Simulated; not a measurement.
YTe under pressure: fit and missing row

YTe, Fm-3m, a = 6.080 Å. The structure is a COD entry; whether it is the stable form wasn't checked. The program: PBEsol, PAW, 420 eV, Γ-centred 12×12×12 mesh on 2 atoms, Gaussian smearing 0.10 eV; no spin polarisation. Cell and atoms are relaxed at each pressure, and no other structure is tried, so the rows at high pressure may lie past a change of phase.

```tsv
V (Å³/atom)	P (GPa)
19.107	60.00
21.803	30.01
24.038	14.99
25.551	8.00
?	2.98
28.089	-0.01
29.493	-3.03
```

Q: Take V0 = 28.089 Å³/atom, count pressures from its P0 = -0.01 GPa, fit the third-order Birch–Murnaghan form to the other rows, and predict the missing volume.

A: With the Eulerian strain f = ½[(V0/V)^(2/3) − 1] and y = (P − P0)/[3f(1 + 2f)^(5/2)], the form is the line y = B0 + 1.5 B0 (B0′ − 4) f. Rows (f, y): 0.14645, 71.9; 0.09199, 71.3; 0.05470, 70.5; 0.03258, 70.0; -0.01600, 68.2. Means f = 0.06194, y = 70.380; Σ(Δf)² = 0.01503, ΣΔfΔy = 0.3363; the slope is their ratio. y = 68.99 + 22.37 f GPa, so B0 = 69.0 GPa and B0′ = 4 + 2 × (22.37)/(3 × 68.99) = 4.22. P = 2.98 GPa is met at f = 0.01346 (y = 69.29), so V = V0 (1 + 2f)^(−3/2) = 26.992 Å³/atom. The run gave 26.994 Å³/atom, so the fit is 0.002 Å³/atom too low, within the rms miss on the fitted rows (0.014 Å³/atom).

The mesh isn't the same in all rows (12×12×12, 14×14×14).

Cost: 7 of the runs behind this (inputs of 2 atoms) took 13 to 24 s of wall time each (median 15 s), on one thread of Arm Neoverse V2. Of these: PBEsol cell relaxation, 15 s. Launch command: `dft run input.yaml --threads 1 --pin off --max-ram 2560MiB --backend cpu --events-out ev --progress --plain --runs-dir out`. The hosts were shared, and the program was a development build.
